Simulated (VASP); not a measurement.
# RuN (F-43m) in VASP: a series of runs

One crystal, RuN, is run at these levels: PBE, PBEsol, BLYP+D4; tasks: single point, electrostatic potential.

Everything below comes from runs of VASP 6.6.1. Logs are shortened: lines on timing, memory, paths and dates and some standing lists are left out, and cuts for length are marked.

**1. Starting point**

Symmetry: F-43m, No. 216, cubic system. Conventional cell: a = 4.564 Å, b = 4.564 Å, c = 4.564 Å, α = 90.00°, β = 90.00°, γ = 90.00°. Ru (site symmetry -43m) has 4 N at 1.98 Å as nearest neighbours. N (site symmetry -43m) is surrounded by 4 Ru at 1.98 Å.

The cell comes from a database or a generator and needn't be the stable form of this composition.

**2. Single point, PBE**

Input file INCAR:

```
ALGO     = Normal         # electronic algorithm
EDIFF    = 1E-7           # SCF threshold, eV
ENCUT    = 550            # plane-wave cutoff, eV
GGA      = PE             # functional
ISIF     = 2              # what is computed and relaxed
ISMEAR   = 0              # smearing method
LASPH    = True           # aspherical terms in the spheres
LCHARG   = True           # write CHGCAR
LELF     = True           # ELF
LREAL    = False          # projectors in reciprocal space
LVHAR    = True         
LWAVE    = False          # write WAVECAR
NBANDS   = 18             # bands
NELM     = 80             # most SCF steps
PREC     = Accurate       # precision mode
SIGMA    = 0.05           # smearing width, eV
```

Input file KPOINTS:

```
k-points
0
Gamma
  10 10 10
```

Input file POSCAR:

```
RuN
1.0
    0.0000000000      2.2821370000      2.2821370000
    2.2821370000      0.0000000000      2.2821370000
    2.2821370000      2.2821370000      0.0000000000
Ru N
1 1
Direct
    0.0000000000      0.0000000000      0.0000000000
    0.2500000000      0.2500000000      0.2500000000
```

Potentials or basis: VASP PAW PBE potentials, release 64 (Ru_sv_GW, N_GW).

The run is started by

```bash
$ cat potpaw_PBE.64/Ru_sv_GW/POTCAR potpaw_PBE.64/N_GW/POTCAR > POTCAR
$ mpirun -np 1 vasp_std > vasp.out
```

OUTCAR:

```text
EDIFF = 1E-7
   ENCUT = 550
   GGA = PE
   ISIF = 2
   ISMEAR = 0
   LASPH = True
   LREAL = False
   NELM = 80
   PREC = Accurate

 ion  position               nearest neighbor table
   1  0.000  0.000  0.000-   2 1.98   2 1.98   2 1.98   2 1.98
   2  0.250  0.250  0.250-   1 1.98   1 1.98   1 1.98   1 1.98

  LATTYP: Found a face centered cubic cell.
 ALAT       =     4.5642740000

  Lattice vectors:

 A1 = (   0.0000000000,   2.2821370000,   2.2821370000)
 A2 = (   2.2821370000,   0.0000000000,   2.2821370000)
 A3 = (   2.2821370000,   2.2821370000,   0.0000000000)

Analysis of symmetry for initial positions (statically):
=====================================================================
 Subroutine PRICEL returns:
 Original cell was already a primitive cell.

 Routine SETGRP: Setting up the symmetry group for a
 face centered cubic supercell.

 Subroutine GETGRP returns: Found 24 space group operations
 (whereof 24 operations were pure point group operations)
 out of a pool of 48 trial point group operations.

The static configuration has the point symmetry T_d .

Analysis of symmetry for dynamics (positions and initial velocities):
=====================================================================
 Subroutine PRICEL returns:
 Original cell was already a primitive cell.

 Routine SETGRP: Setting up the symmetry group for a
 face centered cubic supercell.

 Subroutine GETGRP returns: Found 24 space group operations
 (whereof 24 operations were pure point group operations)
 out of a pool of 48 trial point group operations.

The dynamic configuration has the point symmetry T_d .

 Subroutine INISYM returns: Found 24 space group operations
 (whereof 24 operations are pure point group operations),
 and found     1 'primitive' translations

----------------------------------------------------------------------------------------

                                     Primitive cell

  volume of cell :      23.7714

  direct lattice vectors                    reciprocal lattice vectors
     0.000000000  2.282137000  2.282137000    -0.219092894  0.219092894  0.219092894
     2.282137000  0.000000000  2.282137000     0.219092894 -0.219092894  0.219092894
     2.282137000  2.282137000  0.000000000     0.219092894  0.219092894 -0.219092894

  length of vectors
     3.227429097  3.227429097  3.227429097     0.379480024  0.379480024  0.379480024

  position of ions in fractional coordinates (direct lattice)
     0.000000000  0.000000000  0.000000000
     0.250000000  0.250000000  0.250000000

  ion indices of the primitive-cell ions
   primitive index   ion index
                 1           1
                 2           2

----------------------------------------------------------------------------------------

 KPOINTS: k-points

Automatic generation of k-mesh.
 Grid dimensions read from file:
 generate k-points for:   10   10   10

 Generating k-lattice:

  Cartesian coordinates                     Fractional coordinates (reciprocal lattice)
    -0.021909289  0.021909289  0.021909289     0.100000000  0.000000000  0.000000000
     0.021909289 -0.021909289  0.021909289     0.000000000  0.100000000  0.000000000
     0.021909289  0.021909289 -0.021909289     0.000000000  0.000000000  0.100000000

  Length of vectors
     0.037948002  0.037948002  0.037948002

  Shift w.r.t. Gamma in fractional coordinates (k-lattice)
     0.000000000  0.000000000  0.000000000

 Subroutine IBZKPT returns following result:
 ===========================================

 Found     47 irreducible k-points:

 Following reciprocal coordinates:
            Coordinates               Weight
  0.000000  0.000000  0.000000      1.000000
  0.100000  0.000000  0.000000      8.000000
  0.200000  0.000000  0.000000      8.000000
  0.300000  0.000000  0.000000      8.000000
  0.400000  0.000000  0.000000      8.000000
  0.500000  0.000000  0.000000      4.000000
[... 39 lines left out ...]
 -0.300000  0.400000  0.200000     24.000000
 -0.300000  0.500000  0.200000     12.000000
   k-points           NKPTS =     47   k-points in BZ     NKDIM =     47   number of bands    NBANDS=     18
   number of dos      NEDOS =    301   number of ions     NIONS =      2
   total plane-waves  NPLWV =  21952
   dimension x,y,z NGX =    28 NGY =   28 NGZ =   28
   dimension x,y,z NGXF=    56 NGYF=   56 NGZF=   56
   ions per type =               1   1
   NGX,Y,Z   is equivalent  to a cutoff of  14.42, 14.42, 14.42 a.u.
   NGXF,Y,Z  is equivalent  to a cutoff of  28.85, 28.85, 28.85 a.u.
 SYSTEM =  unknown system
   PREC   = accura    normal or accurate (medium, high low for compatibility)
   ISTART =      0    job   : 0-new  1-cont  2-samecut
   ICHARG =      2    charge: 1-file 2-atom 10-const
   ISPIN  =      1    spin polarized calculation?
   LNONCOLLINEAR =      F non collinear calculations
   LSORBIT =      F    spin-orbit coupling
   LASPH  =      T    aspherical Exc in radial PAW
   ENCUT  =  550.0 eV  40.42 Ry    6.36 a.u.   6.17  6.17  6.17*2*pi/ulx,y,z
   NELM   =     80;   NELMIN=  2; NELMDL= -5     # of ELM steps
   EDIFF  = 0.1E-06   stopping-criterion for ELM
   LREAL  =      F    real-space projection
   EDIFFG = 0.1E-05   stopping-criterion for IOM
   NSW    =      0    number of steps for IOM
   IBRION =     -1    ionic relax: 0-MD 1-quasi-New 2-CG
   NFREE  =      0    steps in history (QN), initial steepest desc. (CG)
   ISIF   =      2    stress and relaxation
   ISYM   =      2    0-nonsym 1-usesym 2-fastsym
   POTIM  = 0.5000    time-step for ionic-motion
   TEBEG  =    0.0;   TEEND  =   0.0 temperature during run
   PSTRESS=    0.0 pullay stress
   NELECT =      21.0000    total number of electrons
   NUPDOWN=      -1.0000    fix difference up-down
   EMIN   =  10.00;   EMAX   =-10.00  energy-range for DOS
   EFERMI =   0.00;   METHOD = LEGACY
   ISMEAR =     0;   SIGMA  =   0.05  broadening in eV -4-tet -1-fermi 0-gaus
   EFERMI_NEDOS =   21; number of points for ismear=-14 and -15
   IALGO  =     38    algorithm
   IMIX   =      4    mixing-type and parameters
     AMIX     =   0.40;   BMIX     =  1.00
     AMIX_MAG =   1.60;   BMIX_MAG =  1.00
  volume/ion in A,a.u.               =      11.89        80.21
  Fermi-wavevector in a.u.,A,eV,Ry     =   1.570831  2.968441 33.572526  2.467511
  Thomas-Fermi vector in A             =   2.672506
   LORBIT       =      0    0 simple, 1 ext, 2 COOP (PROOUT), +10 PAW based schemes
   GGA     = PE    functional components
   LHFCALC =     F    Hartree Fock is set to
   AEXX    =    0.0000 exact exchange contribution
   IVDW    =     0    specifies the selected vdW correction
   LEPSILON=     F    determine dielectric tensor
   LRPA    =     F    only Hartree local field effects (RPA)
 non-spin polarized calculation
 Gauss-broadening in eV      SIGMA  =   0.05
  energy-cutoff  :      550.00
  volume of cell :       23.77
 maximum number of plane-waves:       725
 NGX is ok and might be reduce to    28
   NGX = 13   NGY = 13   NGZ = 13

 number of electron      20.9999998 magnetization

 Free energy of the ion-electron system (eV)
  ---------------------------------------------------
  ext. energy  EPLUGINS =         0.00000000
  ---------------------------------------------------
  free energy    TOTEN  =       -16.81736072 eV

  energy without entropy =      -16.81491103  energy(sigma->0) =      -16.81613588

 E-fermi :   8.7599     XC(G=0): -12.4984

 val. band max:        8.7396656653   @ k =   0.5000   0.3000   0.1000
 cond. band min:       8.7864067582   @ k =  -0.3000   0.3000   0.1000
 fundamental gap:      0.0467410929
 Fermi energy:         8.7598976012

 k-point     1 :       0.0000    0.0000    0.0000
  band No.  band energies     occupation
      1     -64.3870      2.00000
      2     -34.3437      2.00000
      3     -34.3437      2.00000
      4     -34.3437      2.00000
      5      -7.9120      2.00000
      6       1.8775      2.00000
[... 10 lines left out ...]
     17      23.5004      0.00000
     18      27.0716      0.00000

 k-point     2 :       0.1000    0.0000    0.0000
  band No.  band energies     occupation
      1     -64.3852      2.00000
      2     -34.3630      2.00000
      3     -34.3463      2.00000
      4     -34.3463      2.00000
      5      -7.8137      2.00000
      6       1.7971      2.00000
[... 10 lines left out ...]
     17      23.6625      0.00000
     18      27.6527      0.00000

 k-point     3 :       0.2000    0.0000    0.0000
  band No.  band energies     occupation
      1     -64.3807      2.00000
      2     -34.4154      2.00000
      3     -34.3537      2.00000
      4     -34.3537      2.00000
      5      -7.5634      2.00000
      6       1.7055      2.00000
[... 10 lines left out ...]
     17      24.0548      0.00000
     18      28.1192      0.00000

 k-point     4 :       0.3000    0.0000    0.0000
  band No.  band energies     occupation
      1     -64.3752      2.00000
      2     -34.4800      2.00000
      3     -34.3631      2.00000
      4     -34.3631      2.00000
      5      -7.2726      2.00000
      6       1.8438      2.00000
[... 711 lines left out ...]
      4     -34.3983      2.00000
      5      -6.7837      2.00000
      6       1.9901      2.00000
[... 10 lines left out ...]
     17      23.4800      0.00000
     18      28.1845      0.00000

 k-point    39 :      -0.3000    0.3000    0.1000
  band No.  band energies     occupation
      1     -64.3658      2.00000
      2     -34.5112      2.00000
      3     -34.4458      2.00000
      4     -34.3920      2.00000
      5      -6.8089      2.00000
      6       2.1650      2.00000
[... 10 lines left out ...]
     17      23.8075      0.00000
     18      29.2250      0.00000

 k-point    40 :      -0.2000    0.3000    0.1000
  band No.  band energies     occupation
      1     -64.3685      2.00000
      2     -34.4980      2.00000
      3     -34.4284      2.00000
      4     -34.3808      2.00000
      5      -6.9338      2.00000
      6       2.0149      2.00000
[... 10 lines left out ...]
     17      24.4607      0.00000
     18      28.5772      0.00000

 [... further k-points ...]

------------------------ aborting loop because EDIFF is reached ----------------------------------------

  FORCE on cell =-STRESS in cart. coord.  units (eV):
  Direction    XX          YY          ZZ          XY          YZ          ZX
  --------------------------------------------------------------------------------------
  -------------------------------------------------------------------------------------
  Total       -0.6079001     -0.6079001     -0.6079001      0.0000000      0.0000000      0.0000000
  in kB      -40.9720493    -40.9720493    -40.9720493      0.0000000      0.0000000      0.0000000
  external PRESSURE =     -40.9720493 kB  Pullay stress =       0.0000000 kB

 VOLUME and BASIS-vectors are now :
 -----------------------------------------------------------------------------
  energy-cutoff  :      550.00
  volume of cell :       23.77
      direct lattice vectors                 reciprocal lattice vectors
     0.000000000  2.282137000  2.282137000    -0.219092894  0.219092894  0.219092894
     2.282137000  0.000000000  2.282137000     0.219092894 -0.219092894  0.219092894
     2.282137000  2.282137000  0.000000000     0.219092894  0.219092894 -0.219092894

 POSITION                                       TOTAL-FORCE (eV/Angst)
 -----------------------------------------------------------------------------------
      0.00000      0.00000      0.00000        -0.000000     -0.000000     -0.000000
      1.14107      1.14107      1.14107         0.000000      0.000000      0.000000
 -----------------------------------------------------------------------------------
    total drift:                               -0.000000     -0.000000     -0.000000

  FREE ENERGIE OF THE ION-ELECTRON SYSTEM (eV)
  ---------------------------------------------------
  free  energy   TOTEN  =       -16.8173607235 eV

  energy  without entropy=      -16.8149110267  energy(sigma->0) =      -16.81613588
```

Wall time 19 s (1 thread of AMD EPYC 9R45 (Zen 5), shared host); peak memory 0.15 GiB.

What came out:

| Quantity | Value |
| --- | --- |
| Free energy | -16.8174 eV |
| Pressure | -4.1 GPa |
| Band gap on the k mesh | none (metal or under the smearing width) |

Levels at points of the mesh, in eV from the Fermi level:
| k point | band 6 | band 7 | band 8 | band 9 | band 10 | band 11 | band 12 | band 13 | band 14 | band 15 |
| --- | --- | --- | --- | --- | --- | --- | --- | --- | --- | --- |
| (0.00, 0.00, 0.00) | -6.88 | -6.88 | -6.88 | -1.58 | -1.58 | 1.32 | 4.38 | 4.38 | 4.38 | 14.74 |
| (0.50, 0.00, 0.00) | -6.27 | -6.23 | -6.23 | -1.08 | -1.08 | -0.69 | 2.63 | 2.63 | 6.45 | 8.94 |
| (0.50, 0.50, 0.00) | -7.66 | -4.62 | -4.62 | -2.64 | -0.60 | 0.30 | 0.72 | 0.72 | 8.88 | 11.62 |

**3. Single point, PBE**

Input file run.py:

```python
from ase.calculators.vasp import Vasp
from ase.dft.bandgap import bandgap
from ase.io import read

atoms = read('POSCAR')
calc = Vasp(
    directory='calc',
    xc='pbe',
    pp='PBE',
    setups='gw',
    prec='Accurate',
    encut=550,
    ediff=1e-06,
    ismear=0,
    sigma=0.05,
    lreal=False,
    lasph=True,
    nelm=80,
    algo='Fast',
    isif=2,
    lwave=False,
    lcharg=False,
    kpts=[10, 10, 10],
    gamma=True,
)
atoms.calc = calc

print('energy (eV):', atoms.get_potential_energy())
print('free energy (eV):', atoms.get_potential_energy(force_consistent=True))
print('forces (eV/A):')
print(atoms.get_forces())
print('stress (eV/A^3, Voigt):', atoms.get_stress())
print('Fermi level (eV):', calc.get_fermi_level())
gap, top, bottom = bandgap(calc)
print('band gap (eV):', gap, 'from (spin, k, band)', top, 'to', bottom)
```

POSCAR is that of step 2.

Potentials or basis: VASP PAW PBE potentials, release 64 (Ru_sv_GW, N_GW).

The run is started by

```bash
$ python run.py
```

Wall time 21 s (1 thread of AMD EPYC 9R45 (Zen 5), shared host); peak memory 0.14 GiB.

It converged, with:

- Free energy: -16.8174 eV
- Pressure: -4.1 GPa
- Band gap on the k mesh: none (metal or under the smearing width)

Levels at points of the mesh, in eV from the Fermi level:
```tsv
k point	band 6	band 7	band 8	band 9	band 10	band 11	band 12	band 13	band 14
(0.00, 0.00, 0.00)	-6.88	-6.88	-6.88	-1.58	-1.58	1.32	4.38	4.38	4.38
(0.50, 0.00, 0.00)	-6.27	-6.23	-6.23	-1.08	-1.08	-0.69	2.63	2.63	6.45
(0.50, 0.50, 0.00)	-7.66	-4.62	-4.62	-2.64	-0.60	0.30	0.72	0.72	8.88
```

**4. Single point, PBEsol**

Input file INCAR:

```
SYSTEM = RuN
ALGO = Fast
EDIFF = 1E-6
ENCUT = 550
GGA = PS
ISIF = 2
ISMEAR = 0
LASPH = .True.
LCHARG = .False.
LREAL = .False.
LWAVE = .False.
NELM = 60
PREC = Accurate
SIGMA = 0.05
```

Input file KPOINTS:

```
k-points
0
Gamma
  10 10 10
  0 0 0
```

POSCAR is that of step 3.

The run is started by

```bash
$ cat potpaw_PBE.64/Ru_sv_GW/POTCAR potpaw_PBE.64/N_GW/POTCAR > POTCAR
$ mpirun -np 1 vasp_std > vasp.out
```

Wall time 21 s (1 thread of Intel Xeon Platinum 8488C (Sapphire Rapids), shared host); peak memory 0.17 GiB.

Results (log left out):

| Quantity | Value |
| --- | --- |
| Free energy | -18.1476 eV |
| Pressure | -12.4 GPa |
| Band gap on the k mesh | none (metal or under the smearing width) |

Levels at points of the mesh, in eV from the Fermi level:
```
           k point  band 7  band 8  band 9  band 10  band 11  band 12  band 13  band 14
(0.00, 0.00, 0.00)   -6.91   -6.91   -1.56    -1.56     1.26     4.39     4.39     4.39
(0.50, 0.00, 0.00)   -6.25   -6.25   -1.07    -1.07    -0.70     2.62     2.62     6.32
(0.50, 0.50, 0.00)   -4.63   -4.63   -2.69    -0.57     0.31     0.70     0.70     8.85
```

Caveat: the PAW data sets were made with another functional, which shifts forces and pressure a little.

(Part 1 of 2 ends here.)
